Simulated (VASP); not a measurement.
Here is a VASP 6.6.1 calculation.

File INCAR:

```
ALGO = Normal
EDIFF = 1E-6
EDIFFG = -0.02
ENCUT = 600
GGA = AM
IBRION = 2
ISIF = 3
ISMEAR = -1
LASPH = True
LCHARG = False
LREAL = False
LWAVE = False
NELM = 60
NSW = 60
PREC = Accurate
SIGMA = 0.05
```

KPOINTS

```
k-points
0
Gamma
  8 8 8
```

The input POSCAR:

```
Li2Se
1.0
    0.0000000000      3.0025000000      3.0025000000
    3.0025000000      0.0000000000      3.0025000000
    3.0025000000      3.0025000000      0.0000000000
Se Li
1 2
Direct
    0.0000000000      0.0000000000      0.0000000000
    0.7500000000      0.7500000000      0.7500000000
    0.2500000000      0.2500000000      0.2500000000
```

Potentials or basis: VASP PAW PBE potentials, release 64 (Se, Li_sv).

The run is started by

```console
$ cat potpaw_PBE.64/Se/POTCAR potpaw_PBE.64/Li_sv/POTCAR > POTCAR
$ mpirun -np 1 vasp_std > vasp.out
```

Question: What does it give for the relaxed cell?

Answer: a = 4.227 Å, b = 4.227 Å, c = 4.227 Å, α = 60.00°, β = 60.00°, γ = 60.00°.

Question: Estimate the relaxed volume.

Answer: 17.80 Å³/atom.

Question: Predict the band gap on the k mesh.

Answer: 2.93 eV, indirect (least direct gap 3.43 eV).

Question: What does it give for the space group after relaxing (to 0.05 Å)?

Answer: Fm-3m (No. 225).

Final structure:
```
Se Li
1.0
     0.00000    2.98883    2.98883
     2.98883    0.00000    2.98883
     2.98883    2.98883    0.00000
Se Li
1 2
Cartesian
  0.0000 0.0000 0.0000
  4.4832 4.4832 4.4832
  1.4944 1.4944 1.4944
```

Caveat: the cutoff is under 1.25 times the usual one of these potentials, so pressure, stress and relaxed cells hold a basis-set (Pulay) error; the PAW data sets were made with another functional, which shifts forces and pressure a little. A k mesh can miss the band edges.

Cost: the AM05 cell relaxation behind this (3 atoms in its input) took 22 s of wall time on one MPI rank of Intel Xeon 6975P-C (Granite Rapids). The host was shared with other jobs.
